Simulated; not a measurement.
All numbers below come from DFT PBE, scalar-relativistic, plane waves, PAW.

Structure of Ni3Ge:

```xyz
4
Lattice="3.5779 0.0000 0.0000 0.0000 3.5779 0.0000 0.0000 0.0000 3.5779" Properties=species:S:1:pos:R:3 pbc="T T T"
Ni    1.7890    0.0000    1.7890
Ni    0.0000    1.7890    1.7890
Ni    1.7890    1.7890    0.0000
Ge    0.0000    0.0000    0.0000
```

Plane waves to 420 eV, a k mesh through Γ of 12×12×12 on the computed 4-atom cell and Gaussian smearing (0.10 eV); no spin polarisation.

Levels along Γ–X–M–Γ–R–X | R–M, in eV from the Fermi level, sorted by energy at each point. Points in fractions of the primitive reciprocal vectors: Γ (0.000 0.000 0.000), X (0.000 0.500 0.000), M (0.500 0.500 0.000), R (0.500 0.500 0.500).
```tsv
point	k (1/Å, with 2π)	band 32	band 33	band 34	band 35	band 36	band 37	band 38
Γ	0.000	-0.57	-0.28	0.03	0.03	0.03	3.59	6.62
-	0.125	-0.56	-0.30	0.03	0.13	0.13	3.79	6.62
-	0.251	-0.57	-0.37	0.03	0.48	0.48	4.13	6.62
-	0.376	-0.59	-0.47	0.03	1.04	1.04	4.34	6.62
-	0.502	-0.69	-0.52	0.03	1.71	1.71	4.41	6.62
-	0.627	-0.86	-0.53	0.03	2.43	2.43	4.38	6.63
-	0.753	-1.02	-0.53	0.03	3.12	3.12	4.34	6.01
X	0.878	-1.09	-0.52	0.03	3.47	3.47	4.32	5.61
-	1.004	-1.06	-0.54	-0.02	2.85	3.53	4.81	4.88
-	1.129	-0.92	-0.59	-0.15	2.04	3.71	3.72	5.25
-	1.254	-0.81	-0.68	-0.33	1.41	2.59	4.02	5.53
-	1.380	-0.80	-0.77	-0.53	0.98	1.67	4.42	5.76
-	1.505	-0.96	-0.80	-0.71	0.73	1.03	4.87	5.97
-	1.631	-1.05	-0.87	-0.84	0.62	0.69	5.28	6.13
M	1.756	-1.05	-0.91	-0.88	0.59	0.59	5.46	6.20
-	1.933	-1.06	-0.83	-0.80	0.59	0.86	5.08	6.08
-	2.111	-0.94	-0.70	-0.60	0.59	1.81	4.15	5.82
-	2.288	-0.85	-0.59	-0.40	0.57	3.04	3.42	5.58
-	2.466	-0.67	-0.53	-0.22	0.52	1.95	5.25	5.50
-	2.643	-0.52	-0.47	-0.09	0.39	0.97	4.79	7.25
-	2.821	-0.55	-0.33	0.00	0.17	0.26	4.00	6.73
Γ	2.998	-0.57	-0.28	0.03	0.03	0.03	3.59	6.62
-	3.215	-0.58	-0.36	-0.02	0.28	0.28	4.23	6.92
-	3.432	-0.62	-0.43	-0.08	0.65	0.65	5.85	7.19
-	3.650	-0.87	-0.37	-0.12	0.77	0.77	5.16	6.82
-	3.867	-0.95	-0.35	-0.15	0.55	0.55	3.35	5.39
-	4.084	-0.95	-0.39	-0.18	0.14	0.14	1.85	4.52
-	4.301	-1.05	-0.52	-0.19	-0.14	-0.14	0.87	4.11
R	4.519	-1.11	-0.49	-0.20	-0.20	-0.20	0.56	4.00
-	4.696	-1.07	-0.55	-0.20	-0.17	-0.14	0.76	4.02
-	4.873	-0.94	-0.62	-0.23	0.09	0.20	1.22	4.08
-	5.051	-0.83	-0.83	-0.26	0.57	1.02	1.61	4.21
-	5.228	-0.88	-0.80	-0.28	1.28	1.89	2.11	4.45
-	5.406	-0.86	-0.69	-0.22	2.15	2.24	3.35	4.83
-	5.583	-1.00	-0.56	-0.06	2.82	3.01	4.68	5.32
X	5.760	-1.09	-0.52	0.03	3.47	3.47	4.32	5.61
R	5.760	-1.11	-0.49	-0.20	-0.20	-0.20	0.56	4.00
-	5.886	-1.08	-0.55	-0.22	-0.17	-0.17	0.67	4.09
-	6.011	-1.03	-0.68	-0.29	-0.07	-0.07	0.99	4.37
-	6.137	-0.98	-0.82	-0.39	0.10	0.10	1.55	4.87
-	6.262	-0.96	-0.94	-0.53	0.30	0.30	2.33	5.60
-	6.388	-1.06	-0.92	-0.68	0.46	0.46	3.31	6.56
-	6.513	-1.05	-0.91	-0.82	0.56	0.56	4.46	7.34
M	6.638	-1.05	-0.91	-0.88	0.59	0.59	5.46	6.20
```

A ferromagnetic start lost its moments in a first run, so spin was left out; other magnetic orders weren't tried.

A run of the PBE single point behind this (4 atoms in its input) needed 55 s (wall time) on one thread of Arm Neoverse V1. Command: `dft run input.yaml --threads 1 --pin off --max-ram 2560MiB --backend cpu --events-out ev --progress --plain --runs-dir out`. The host was shared, so the time is rough. The program was a development build.
